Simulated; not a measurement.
Set up this calculation, as the native input.

| Quantity | Value |
| --- | --- |
| Task | elastic constants |
| Functional | PBEsol |
| Potentials or basis | all-electron LAPW, scalar-relativistic |
| Cutoff | 97 eV (chosen from the basis error) |
| Basis error allowed | 0.001 eV/atom |
| k mesh | 5 × 5 × 5 |
| Occupations | fermi-dirac, width 0.05 eV |
| Spin | no spin polarisation |

CsI:

```
CELL_PARAMETERS angstrom
4.56670 0.00000 0.00000
0.00000 4.56670 0.00000
0.00000 0.00000 4.56670
ATOMIC_POSITIONS crystal
Cs 0.00000 0.00000 0.00000
I 0.50000 0.50000 0.50000
```

The input as run:

input.yaml

```yaml
crystal:
  lattice:
    - [4.5667, 0.0, 0.0]
    - [0.0, 4.5667, 0.0]
    - [0.0, 0.0, 4.5667]
  atoms:
    - { symbol: Cs, position: [0.0, 0.0, 0.0] }
    - { symbol: I, position: [0.5, 0.5, 0.5] }
kpoints:
  mp_grid: { grid: [5, 5, 5] }
scf:
  occupations: { method: fermi_dirac, width: 0.05 }
hamiltonian:
  xc: pbesol
  pseudopotentials: { kind: all_electron, lapw: { basis_error: 0.001 } }
output:
  forces: true
  stress: true
elastic:
  mode: relaxed_ion
  stencil: two_point
```

Potentials or basis: all-electron LAPW, scalar-relativistic.

The run is started by

```bash
$ dft run input.yaml --threads 1 --pin off --max-ram 3072MiB --backend cpu --events-out ev --progress --plain --runs-dir out
```

It gave:

```json
{
 "Pressure": "-0.4 GPa",
 "Band gap on the k mesh": "3.76 eV, indirect (least direct gap 3.80 eV)",
 "Elastic constants C11, C12, C44": "22, 4, 5 GPa",
 "Voigt bulk modulus": "10 GPa"
}
```

Caveat: spin-orbit coupling is left out, which moves the levels of the heavy elements; an odd mesh through Γ misses points on the zone boundary, where band edges often lie.

It took 53 s on 1 thread of Intel(R) Xeon(R) Processor @ 2.50GHz (Skylake/Cascade Lake) (shared host), peak memory 0.31 GiB.
